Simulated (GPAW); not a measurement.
Crystal: HfS2.

```xyz
3
Lattice="3.6397 0.0000 0.0000 -1.8198 3.1520 0.0000 0.0000 0.0000 6.0556" Properties=species:S:1:pos:R:3 pbc="T T T"
Hf    0.0000    0.0000    0.0000
S     0.0000    2.1014    1.4294
S     1.8198    1.0507    4.6262
```

The cell is a database's computed one.

```yaml
Program: GPAW 26.7.0
Task: relaxation of cell and atoms
Functional: PBEsol
Dispersion: D3(BJ)
Potentials_or_basis: PAW data sets generated in the run's folder for this functional
Cutoff: 600 eV
Basis: pw
k_mesh: 8 × 8 × 5
Occupations: fermi-dirac, width 0.05 eV
Spin: no spin polarisation
```

At the start: pressure -3.4 GPa; volume 23.16 Å³/atom.

How do energy, volume and symmetry change on relaxing?

Over 32 steps the energy falls by 34.0 meV/atom and the volume is 20.26 Å³/atom (-12.5 %); space group P-3m1 (No. 164, to 0.05 Å).

The path:
```csv
step,energy change (eV),largest force (eV/Å),pressure (GPa),volume (Å³)
1,0.0000,0.0350,-3.37,69.47
2,-0.0069,0.0884,-2.94,69.13
3,-0.0176,0.1821,-2.16,68.51
4,-0.0280,0.2880,-1.18,67.69
5,-0.0367,0.3635,-0.27,66.79
6,-0.0449,0.3698,0.30,65.97
7,-0.0535,0.2949,0.38,65.27
8,-0.0610,0.1563,0.04,64.71
9,-0.0664,0.0161,-0.54,64.16
10,-0.0707,0.1386,-0.91,63.51
11,-0.0787,0.1519,-0.71,62.67
12,-0.0898,0.0474,0.12,61.66
13,-0.0974,0.0906,1.03,60.72
14,-0.1001,0.0826,0.91,60.21
15,-0.1005,0.0631,0.77,60.26
16,-0.1010,0.0280,0.51,60.36
17,-0.1014,0.0160,0.18,60.49
18,-0.1014,0.0575,-0.13,60.63
19,-0.1014,0.0558,-0.12,60.63
20,-0.1014,0.0525,-0.10,60.63
21,-0.1015,0.0478,-0.08,60.62
22,-0.1015,0.0417,-0.04,60.62
23,-0.1015,0.0348,0.00,60.61
24,-0.1016,0.0272,0.04,60.60
25,-0.1016,0.0195,0.09,60.60
26,-0.1016,0.0116,0.13,60.60
27,-0.1016,0.0043,0.16,60.60
28,-0.1017,0.0013,0.18,60.62
29,-0.1017,0.0046,0.19,60.64
30,-0.1018,0.0046,0.16,60.67
31,-0.1019,0.0011,0.11,60.72
32,-0.1019,0.0055,0.04,60.78
```

Final structure:
```
CELL_PARAMETERS angstrom
3.55190 0.00000 0.00000
-1.77595 3.07603 0.00000
0.00000 0.00000 5.56318
ATOMIC_POSITIONS crystal
Hf 0.00000 0.00000 0.00000
S 0.33333 0.66667 0.26274
S 0.66667 0.33333 0.73726
```

Caveat: the real-space grid changes only in steps as the cell moves.

The PBEsol+D3(BJ) cell relaxation behind this (3 atoms in its input) took 14 min of wall time on one thread of Arm Neoverse V2. The host was shared with other jobs, which can slow a run.
